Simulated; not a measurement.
**GdTiGe (I4/mmm): exact exchange against the cheap answer**

An exercise on one series of results from a longer session: the logs are not shown, and one member is left open.

Program: an electronic-structure code. Level of theory: DFT at several levels, plane waves, PAW. These are calculated values, not measurements.

3 further runs of the same task are left out: 1 that didn't finish, 2 set aside as unsound or not needed. Runs told in other sessions of the task aren't counted.

### The system as given

The structure is tetragonal, space group I4/mmm (No. 139). The conventional cell has a = 4.049 Å, b = 4.049 Å, c = 15.580 Å, α = 90.00°, β = 90.00°, γ = 90.00°. Around Gd (site symmetry 4mm) lie 5 Ge at 2.99 to 3.18 Å and 4 Ti at 3.41 Å. Ti (site symmetry mmm) has 4 Ge at 2.75 Å and 4 Ti at 2.86 Å in its first shell of neighbours. Ge (site symmetry 4mm) has 4 Ti at 2.75 Å and 4 Gd at 2.99 Å in its first shell of neighbours.

Structure file:

```xyz
6
Lattice="-2.0243 2.0243 7.7900 2.0243 -2.0243 7.7900 2.0243 2.0243 -7.7900" Properties=species:S:1:pos:R:3 pbc="T T T"
Gd    0.0000    0.0000    5.0506
Gd    0.0000    0.0000   10.5293
Ti    0.0000    2.0243    0.0000
Ti    2.0243    0.0000    0.0000
Ge    0.0000    0.0000    1.8656
Ge    0.0000    0.0000   13.7143
```

An earlier run on this cell at PBE+U (U_eff = 6 eV on Gd 4f) gave 1.46 GPa at 21.280 Å³/atom (8×8×8 mesh), metallic, spin moments in the atoms' spheres Gd 7.30; Ti 0.75; Ge -0.05 μB.

All runs below keep this geometry.

Levels to run, all on a 6×6×6 mesh: PBE with U = 6 eV on Gd 4f; PBE; HSE06 form (screening 0.3 Å⁻¹); HSE06 + D3(BJ); PBE0; HSE06 form (fraction 0.15, screening 0.1 Å⁻¹). Hardware: 8 threads of Arm Neoverse V1, shared host.

The first run:

The input, input.yaml:

```yaml
crystal:
  lattice:
    - [-2.0242696119, 2.0242696119, 7.7899622891]
    - [2.0242696119, -2.0242696119, 7.7899622891]
    - [2.0242696119, 2.0242696119, -7.7899622891]
  atoms:
    - { symbol: Gd, position: [0.324173282, 0.324173282, 0.0], spin: 8.03 }
    - { symbol: Gd, position: [0.675826718, 0.675826718, 0.0], spin: 8.03 }
    - { symbol: Ti, position: [0.5, 0.0, 0.5] }
    - { symbol: Ti, position: [0.0, 0.5, 0.5] }
    - { symbol: Ge, position: [0.1197438794, 0.1197438794, 0.0] }
    - { symbol: Ge, position: [0.8802561206, 0.8802561206, 0.0] }
basis:
  ecutwfc: 420
  ecutrho_ratio: 4
kpoints:
  mp_grid: { grid: [6, 6, 6] }
hamiltonian:
  xc: pbe
  hubbard: { sites: [{ species: Gd, l: f, u_eff: 6.0 }] }
scf:
  occupations: { method: gaussian, width: 0.05 }
  lower_state_search: "off"
output:
  forces: true
  stress: true
  eigenvalues: true
  populations: true
  hubbard: { sites: [{ species: Gd, l: f }] }
  write_density: true
  write_potential: true
  elf: true
  volumetric_format: npy
magnetization:
  spin_polarized: true
checkpoint:
  read: start.run
  write: ck
  compress: false
  write_wavefunctions: false
  write_every: 100000
```

The run starts from a saved state of the same cell, the folder start.run.

Started as:

```sh
$ dft run input.yaml --threads 8 --pin off --max-ram 12288MiB --backend cpu --events-out ev --progress --plain --runs-dir out
```

Steps of the session up to this table: PBE with U = 6 eV on Gd 4f; PBE; HSE06 form (screening 0.3 Å⁻¹); HSE06 + D3(BJ); PBE0; HSE06 form (fraction 0.15, screening 0.1 Å⁻¹).

One of the session's tables, all rows but one given; the rest of the session is left out.

It belongs to the step «The sweep». 

| level | largest spin moment (μB) |
| --- | --- |
| PBE with U = 6 eV on Gd 4f | 7.29 |
| PBE | ? |
| HSE06 form (screening 0.3 Å⁻¹) | 7.29 |
| HSE06 + D3(BJ) | 7.29 |
| PBE0 | 7.28 |
| HSE06 form (fraction 0.15, screening 0.1 Å⁻¹) | 7.27 |

**Question.** Estimate the row for PBE.

As computed: largest spin moment (μB): 7.22. In the column «largest spin moment (μB)» it is the lowest.

Caveats from the session: «metal» means no gap on the mesh; bands that overlap can still move apart without opening one. Gaps are over this coarse mesh alone, and total energies of different levels can't be compared. The program warned that the SCF threshold is loose for the stress of this hybrid run. For a metal under a hybrid functional this mesh is coarse. Warnings in the runs' records: filled band counts differ across k points, stability check not made, stress scf threshold loose, stress exchange threshold loose.

Time and hardware: 7 timed runs behind this (inputs of 6 atoms) took 8.7 s to 6.6 min of wall time each (median 3.8 min), on 8 threads of Arm Neoverse V1. For example: PBE+U single point, 8.7 s; PBE single point, 20 s; PBE+U fixed-volume relaxation, 63 s; PBE0 single point, 6.6 min. The times give a sense of scale, and aren't a controlled comparison. The machines were shared, and the program was a development build.
